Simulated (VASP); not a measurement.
Here is a VASP 6.6.1 calculation.

File INCAR:

```
SYSTEM = Zr2HC
ALGO = Normal
EDIFF = 1E-6
ENCUT = 520
GGA = PS
ISIF = 2
ISMEAR = -1
LASPH = .True.
LCHARG = .False.
LREAL = .False.
LWAVE = .False.
NBANDS = 22
NELM = 100
PREC = Accurate
SIGMA = 0.15
```

Contents of KPOINTS:

```
k-points
0
Gamma
  3 3 2
  0 0 0
```

POSCAR

```
Zr2HC
1.0
    3.3419114600      0.0000000000      0.0000000000
   -1.6709557300      2.8941802200      0.0000000000
    0.0000000000      0.0000000000      5.4651046400
Zr H C
2 1 1
Direct
    0.0000000000      0.0000000000      0.7657673500
    0.3333333333      0.6666666667      0.2347302200
    0.0000000000      0.0000000000      0.3876799400
    0.6666666667      0.3333333333      0.9958214900
```

Potentials or basis: VASP PAW PBE potentials, release 64 (Zr_sv, H, C).

The run is started by

```console
$ cat potpaw_PBE.64/Zr_sv/POTCAR potpaw_PBE.64/H/POTCAR potpaw_PBE.64/C/POTCAR > POTCAR
$ mpirun -np 1 vasp_std > vasp.out
```

Question: Predict the largest force.

Answer: 0.417 eV/Å.

Question: Estimate the band gap on the k mesh.

Answer: None (metal or under the smearing width).

Question: What does it give for the pressure?

Answer: -4.4 GPa.

Stress tensor (GPa, compression positive):
```
-4.98  0.00  0.00
 0.00 -4.98  0.00
 0.00  0.00 -3.34
```

Caveat: the k mesh is coarse (spacing up to 0.72 Å⁻¹), so the values aren't converged; the PAW data sets were made with another functional, which shifts forces and pressure a little.

The PBEsol single point behind this (4 atoms in its input) took 9.3 s (wall time) on one MPI rank of Intel Xeon 6975P-C (Granite Rapids). The host was shared with other jobs, which can slow a run.
